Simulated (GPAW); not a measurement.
Here is a GPAW 26.7.0 calculation.

run.py

```python
from ase import Atoms
from ase.calculators.mixing import SumCalculator
from ase.filters import FrechetCellFilter
from ase.io import write
from ase.optimize import BFGS
from dftd4.ase import DFTD4
from gpaw import GPAW, PW, setup_paths

setup_paths.insert(0, '.')

atoms = Atoms(['Pd', 'Pd', 'Pd', 'Co'],
              cell=[[3.85037485, 0.0, 0.0],
                    [0.0, 3.85037485, 0.0],
                    [0.0, 0.0, 3.85037485]],
              scaled_positions=[[0.5, 0.5, 0.0],
                                [0.5, 0.0, 0.5],
                                [0.0, 0.5, 0.5],
                                [0.0, 0.0, 0.0]],
              pbc=True)
atoms.set_initial_magnetic_moments([0.0, 0.0, 0.0, 2.0])

calc = GPAW(mode=PW(600),
            xc='PBEsol',
            kpts={'size': (5, 5, 5), 'gamma': True},
            occupations={'name': 'fermi-dirac', 'width': 0.05},
            nbands=50,
            convergence={'density': 1e-05, 'forces': 0.0001},
            maxiter=150,
            txt='gpaw.txt')
atoms.calc = SumCalculator([calc, DFTD4(method='pbesol')])
opt = BFGS(FrechetCellFilter(atoms), trajectory='relax.traj', logfile='-')
done = opt.run(fmax=0.02, steps=60)
calc.write('gs.gpw')
write('result.traj', atoms)
print('Converged:', done)
print('Cell:', atoms.cell.cellpar().round(4))
print('Volume:', round(atoms.get_volume(), 4))
print(atoms.get_scaled_positions().round(5))
```

Potentials or basis: PAW data sets generated in the run's folder for this functional, pw.

Command:

```bash
$ gpaw-setup -f PBEsol Co Pd
$ OMP_NUM_THREADS=1 python run.py
```

(1) What does it give for the relaxed cell?

(2) Estimate the dispersion energy per atom.

(3) What does it give for the site moments?

(4) Estimate the space group after relaxing (to 0.05 Å).

## Answers

(1) a = 3.785 Å, b = 3.785 Å, c = 3.785 Å, α = 90.00°, β = 90.00°, γ = 90.00°.

(2) -0.277 eV.

(3) Pd +0.33; Co +2.00 μB.

(4) Pm-3m (No. 221).

Caveat: each step starts from the last one's moments, so a moment once lost doesn't come back; the real-space grid changes only in steps as the cell moves.

Time and hardware: the PBEsol+D4 cell relaxation behind this (4 atoms in its input) took 4.1 min of wall time on one thread of Arm Neoverse V1. The host was shared with other jobs, which can slow a run.
